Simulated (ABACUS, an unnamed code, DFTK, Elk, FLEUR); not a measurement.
**Fitting the PBE energy curve of KBr**

It takes space group Fm-3m (No. 225, cubic). Conventional cell: a = 6.600 Å, b = 6.600 Å, c = 6.600 Å, α = 90.00°, β = 90.00°, γ = 90.00°. Around Br (site symmetry m-3m) lie 6 K at 3.30 Å. K (site symmetry m-3m) is surrounded by 6 Br at 3.30 Å.

The cell was scaled at fixed shape and fractions and run with Elk, all-electron APW+lo, large basis; PBE, k mesh 7 × 7 × 7 on the cell of 2 atoms, fermi-dirac occupations of 0.05 eV, no spin polarisation, no spin-orbit coupling. Energies are those that the program minimises, any entropy of the smearing included.

| V (Å³/atom) | energy over the lowest row (meV/atom) |
| --- | --- |
| 33.7808 | 20.851 |
| 34.4995 | ? |
| 35.2183 | 7.597 |
| 35.9370 | 3.615 |
| 36.6557 | 1.126 |
| 37.3745 | 0.000 |
| 38.0932 | 0.074 |

Problem. Fit the third-order Birch-Murnaghan form, give V0, B0 and B′, and predict the energy left open.

Solution. With y = (V0/V)^(2/3), E = E0 + (9 V0 B0/16) [(y - 1)³ B′ + (y - 1)² (6 - 4y)]. Least squares through the rows shown give V0 = 37.6833 Å³/atom, E0 = -0.109 meV, B0 = 13.42 GPa (1 eV/Å³ = 160.218 GPa) and B′ = 4.86, with a largest miss of 0.006 meV. At V = 34.4995 the form with these constants gives 13.277 meV; the run gave 13.286 meV an atom. Other set-ups at this level, from all their volumes (Å³/atom, GPa): ABACUS, PseudoDojo NC SR 0.4.1 PBE standard, plane waves: V0 37.658, B0 13.47; the unnamed code, unnamed-code PAW (earlier soft set): V0 37.692, B0 13.45; DFTK, PseudoDojo SR PBE 0.4.1 standard (PBE): V0 37.661, B0 13.47; FLEUR, all-electron, FLAPW: V0 37.679, B0 13.64.

Wall-clock times with 2 atoms in the input: PBE equation of state in the unnamed code, 10 s on one thread. Time covers all that its run computed. The hosts were shared, so the times are rough. The unnamed code was a development build.
